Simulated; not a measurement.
**NaMgF$_{3}$: what changed settings do**

All trials start from this input:

```yaml
crystal:
  lattice:
    - [3.950839, 0.0, 0.0]
    - [0.0, 3.950839, 0.0]
    - [0.0, 0.0, 3.950839]
  atoms:
    - { symbol: Na, position: [0.0, 0.0, 0.0] }
    - { symbol: Mg, position: [0.5, 0.5, 0.5] }
    - { symbol: F, position: [0.5, 0.5, 0.0] }
    - { symbol: F, position: [0.5, 0.0, 0.5] }
    - { symbol: F, position: [0.0, 0.5, 0.5] }
basis:
  ecutwfc: 420
kpoints:
  mp_grid: { grid: [4, 4, 4] }
hamiltonian:
  xc: pbe
scf:
  occupations: { method: gaussian, width: 0.1 }
output:
  forces: true
  stress: true
  eigenvalues: true
```

Command:

```bash
dft run input.yaml --threads 1 --pin off --max-ram 1331MiB --backend cpu --events-out ev --progress --plain --runs-dir out
```

The run converges in 6 SCF iterations on 10 irreducible k-points: pressure 0.22 GPa, gap on the sampled k-points 5.94 eV.

The inputs are trials, many of them unsound on purpose. Their numbers show the effect of the settings and aren't properties of the material. Each trial's input is given as a difference from the reference's; energies are extrapolated to zero smearing where there is one, and pressure is positive in compression.

Trial 1:

```diff
 basis:
-  ecutwfc: 420
+  ecutwfc: "43 Ry"
 scf:
+  max_iter: 80
+  convergence: { dr2_threshold: "1e-11 eV" }
```

The run converges in 8 SCF iterations on 10 irreducible k-points: energy 3.18 meV per atom below the reference, pressure 0.23 GPa, gap on the sampled k-points 5.94 eV.

Trial 2:

```diff
 hamiltonian:
-  xc: pbe
+  xc: lda
+accuracy: medium
```

The run converges in 7 SCF iterations on 10 irreducible k-points: pressure -6.49 GPa, gap on the sampled k-points 5.63 eV.

Trial 3:

```diff
 basis:
-  ecutwfc: 420
+  ecutwfc: "43 Ry"
 hamiltonian:
-  xc: pbe
+  xc: revpbe
```

The run converges in 7 SCF iterations on 10 irreducible k-points: pressure 3.15 GPa, gap on the sampled k-points 6.22 eV.

Trial 4:

```diff
 kpoints:
-  mp_grid: { grid: [4, 4, 4] }
+  mp_grid: { kspacing: 1.5 }
```

The run converges in 6 SCF iterations on 4 irreducible k-points: energy 3.62 meV per atom above the reference, pressure 0.30 GPa, gap on the sampled k-points 5.93 eV.

Trial 5:

```diff
 crystal:
+  symmetry: { detect: false }
 kpoints:
-  mp_grid: { grid: [4, 4, 4] }
+  mp_grid: { grid: [1, 1, 1] }
 hamiltonian:
+  hubbard: { sites: [{ species: F, l: p, u_eff: 2.7 }] }
 scf:
+  n_extra_bands: 5
+  max_iter: 92
+md:
+  timestep: 3.0
+  n_steps: 4
+  ensemble: npt
+  temperature: 100
+  initial_velocities: maxwell_boltzmann
+  seed: 89
```

The program refuses the input:

```text
Error: YAML parse error: error: line 31 column 13: unknown variant `npt`, expected one of nve, nve_milne, nvt_langevin, nvt_nose_hoover, npt_langevin
```

Next try, with these keys changed back:

```diff
-md:
-  timestep: 3.0
-  n_steps: 4
-  ensemble: npt
-  temperature: 100
-  initial_velocities: maxwell_boltzmann
-  seed: 89
```

The run converges in 8 SCF iterations on 1 irreducible k-point: pressure 10.40 GPa, gap on the sampled k-points 7.13 eV. Under a U the state reached may not be the lowest.

Trial 6:

```diff
 hamiltonian:
+  hubbard: { sites: [{ species: F, l: p, u_eff: 8.4 }] }
```

The run converges in 8 SCF iterations on 10 irreducible k-points: pressure -1.40 GPa, gap on the sampled k-points 9.52 eV.

Trial 7:

```diff
+magnetization:
+  spin_polarized: true
+  initial_magnetization: 5.0
+  spin_locking: { lock_magnetization: hard }
```

The run converges in 10 SCF iterations on 10 irreducible k-points: energy 5.46 eV per atom above the reference, pressure 45.63 GPa, cell moment 5.00 μB. It warns that the SCF threshold is loose for the stress.

Trial 8:

```diff
 basis:
-  ecutwfc: 420
+  ecutwfc: 170
 hamiltonian:
-  xc: pbe
+  xc: blyp
 scf:
-  occupations: { method: gaussian, width: 0.1 }
+  occupations: { method: gaussian, width: "0.02 Ry" }
```

The run converges in 8 SCF iterations on 10 irreducible k-points: pressure -2.01 GPa (unreliable at so low a cutoff), gap on the sampled k-points 4.95 eV. It warns that the cutoff lies under the recommended one, 420 eV for these potentials.

Wall time of the runs with 5 atoms in the input, where recorded: LDA single point, 2.5 s; BLYP single point, 3 s; PBE single point (4 runs), 1.8 to 6 s each; revPBE single point, 4 s; PBE+U single point (2 runs), 3.8 to 5.1 s each. They ran on one thread (processor not recorded). This isn't a like-for-like benchmark. The program was a development build.
